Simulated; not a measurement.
**GaN: from supercell energies to defect levels (Zn on the Ga site)**

Theory: DFT r2SCAN, scalar-relativistic, plane waves, PAW. Settings: 500 eV cutoff, 2×2×2 k-mesh, shifted by half a step, Gaussian smearing of 0.01 eV, collinear spin in charge 0 alone.

Host crystal, relaxed:

```
Ga N
1.0
     3.18310    0.00000    0.00000
    -1.59155    2.75664    0.00000
     0.00000    0.00000    5.18358
Ga N
2 2
Direct
  0.66667 0.33333 0.49911
  0.33333 0.66667 0.99911
  0.66667 0.33333 0.87589
  0.33333 0.66667 0.37589
```

The Zn on the Ga site was set at (0.667, 0.333, 0.499) of the host cell, in a supercell of 36 sites (409 Å³), relaxed at fixed cell in each charge q, from a start with the atoms near it displaced at random. The host's Kohn–Sham gap is 2.35 eV and its static dielectric constant 9.9 (mean). For each charge: the supercell's free energy over the neutral one with q electrons exchanged at the valence band top, F(q) − F(0) + qE_v; the image-charge term; and the term that aligns the potential far from the defect with the host's.

With moments and this functional the run may sit in a state above the lowest one.

```json
{"q": "0", "F(q) − F(0) + qE_v (eV)": "0.000", "image charge (eV)": "0.000", "alignment (eV)": "0.000"}
{"q": "-1", "F(q) − F(0) + qE_v (eV)": "-0.032", "image charge (eV)": "0.279", "alignment (eV)": "0.046"}
```

**Question.** Add the terms and find the levels between neighbouring charges, ε(q/q′) = [A(q′) − A(q)]/(q − q′), with and without the two corrections.

**Answer.** A(q): 0.000 eV for 0, 0.293 eV for -1.
```
 level corrected (eV over E_v) uncorrected (eV)
(0/-1)                     0.29             -0.03
```

As a check, a point charge in a simple cubic cell of this volume has q²αe²/(2εL) = 0.278 q² eV (e² = 14.40 eV Å, α = 2.837, L = 7.43 Å); the shape of the real cell and the anisotropy of ε can change it somewhat. The term grows as q², so it pushes donor levels down and acceptor levels up.

**Question.** Which of these charges is lowest with the Fermi level at the valence band top, at mid-gap and at the conduction band bottom?

**Answer.** The line A(q) + qE_F that lies lowest gives the charge: 0 at E_F = 0.00 eV, -1 at E_F = 1.18 eV, -1 at E_F = 2.35 eV. In charge 0 the cell has partly filled levels, from a carrier spread over the host's bands, a defect level that the small cell broadens into a band, or a degenerate defect level, so the levels beside it are doubtful. Charges beyond those computed could lie lower near the band edges.

**Question.** The neutral defect forms at 2.58 eV with atoms taken from and returned to the elements. What are the formation energies at those three Fermi levels, and what share of sites would hold the defect at 1200 K with E_F at mid-gap, if the host still stood at that temperature?

**Answer.** E_f = E_f(0) + A(q) + qE_F = 2.58, 1.69, 0.52 eV. In the dilute limit the share is exp(−E_f/k_BT) = exp(−1.694/0.1034) = 7.6×10⁻⁸, leaving out degeneracy and vibrational entropy. Both elements stand at their elemental potentials, a limit that the host or competing compounds often put out of reach. The small cell and the narrow Kohn–Sham gap leave errors of tenths of an eV or more, which change the share by orders of magnitude.

Cost: 3 runs of about 63 core-minutes in all, on Intel Xeon Processor @ 2.50GHz (Skylake/Cascade Lake) (shared hosts).